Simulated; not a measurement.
Runs of the program on CuO (Tenorite). The structure is monoclinic, space group C2/c (No. 15). The conventional cell has a = 4.684 Å, b = 3.423 Å, c = 5.129 Å, α = 90.00°, β = 99.54°, γ = 90.00°. Cu (site symmetry -1) has 4 O at 1.95 to 1.96 Å as nearest neighbours. O (site symmetry 2) has 4 Cu at 1.95 to 1.96 Å as nearest neighbours.

```csv
share of exact exchange,gap on the mesh (eV),pressure (GPa),largest force (eV/Å)
0.4,none,-3.2,0.27
0.3,none,(a),0.28
0.5,none,-5.2,(b)
0.25,none,0.0,0.28
```

Alike in all rows: task single point; level HSE06 form with a typed share of exact exchange; potentials or basis built-in PAW; no spin polarisation; cell as given; k mesh 5 × 5 × 3; cutoff (eV) 420; smearing fermi-dirac 0.05 eV; the mesh is coarse, so values aren't converged.

Question: Fill in the values left out.

Answer: (a) -1.1; (b) 0.25.

Caveats: all runs use coarse meshes; the run has no spin polarisation; the PAW data sets come from PBE, with cores solved anew for the run's functional, which leaves a small shift of forces and pressure; the thresholds are loose for stress.

A gap of «none» marks a metal or a gap under the smearing width.

Cost: 4 timed runs behind this (inputs of 4 atoms) needed 38 to 57 s of wall time each, on 2 threads of Intel Xeon at 2.7 GHz. Launch command: `dft run input.yaml --threads 2 --pin off --max-ram 5632MiB --backend cpu --events-out ev --progress --plain --runs-dir out`. The hosts were shared, so the times are rough. The program was a development build.
